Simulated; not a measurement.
## Field gradients of YbH4N2 from run to run

Cell of run 1: a refined structure from the COD, taken as it stands.

Space group I4_1/amd:1 (No. 141); a = 5.1960, c = 10.4129 Å.

| site | Wyckoff | site symmetry | x | y | z |
| --- | --- | --- | --- | --- | --- |
| Yb | 4a | -4m2 | 0.0000 | 0.0000 | 0.0000 |
| H | 16h | .m. | 0.1570 | 0.0000 | 0.3079 |
| N | 8e | 2mm. | 0.0000 | 0.0000 | 0.2481 |

One atom of each set is listed; the run and its k-mesh use a cell of 14 atoms with edges of 6.37, 6.37, 6.37 Å.

Relaxed positions (PBE, cell held):

Yb (0.0000, 0.0000, 0.0000)
H (0.1569, 0.0000, 0.2950)
N (0.0000, 0.0000, 0.2342)

All runs are DFT with the program (plane waves and PAW, scalar-relativistic unless spin–orbit coupling is named, Γ-centred meshes, Fermi–Dirac smearing where given) in this cell.

Run 1: PBE, atoms as given; 420 eV, 9×9×9 k-points, smearing 0.05 eV.
Run 2: PBE, atoms relaxed; 420 eV, 9×9×9 k-points, smearing 0.05 eV.
Run 3: r2SCAN, at the relaxed atoms; 500 eV, 9×9×9 k-points, smearing 0.05 eV.

Question: What does each run give, and what moves the gradients most?

Answer: 

| run | Yb V_zz (η) | H V_zz (η) | N V_zz (η) |
| --- | --- | --- | --- |
| 1 | 0.16 (0.00) | 3.71 (0.09) | -6.47 (0.87) |
| 2 | -16.16 (0.00) | 3.53 (0.08) | -6.42 (0.94) |
| 3 | -15.91 (0.00) | 3.51 (0.09) | -6.86 (0.92) |

V_zz in 10²¹ V/m². Against run 1, the gradient tensors on these sites move by at most 16.32 in run 2 (Yb), 16.07 in run 3 (Yb). Taken one at a time, the positions of the atoms (as given or relaxed) move the tensors on these sites by up to 16.32 (largest principal value of the change, on Yb), the functional (r2SCAN with its higher cutoff) by 0.44 (N).

Without spin–orbit coupling the gradients at and beside Yb can be off by some per cent, at some sites by more. Semilocal functionals can leave a metal where correlation in the d or f shell opens a gap in the real compound, and that would change the values at and beside Yb. In runs 1, 2, 3 there is no gap above 0.1 eV, so the gradients can move by 10 % or more with the k-mesh. In runs 1, 3 the atoms aren't at the calculated equilibrium (largest force 0.86, 0.28 eV/Å).

Run times: 3 timed runs behind this (inputs of 14 atoms) needed 48 s to 3.3 min of wall time each, on one thread of Arm Neoverse V1. Launch command: `dft run input.yaml --threads 1 --pin off --max-ram 2560MiB --backend cpu --events-out ev --progress --plain --runs-dir out`. The hosts were shared, and the program was a development build.
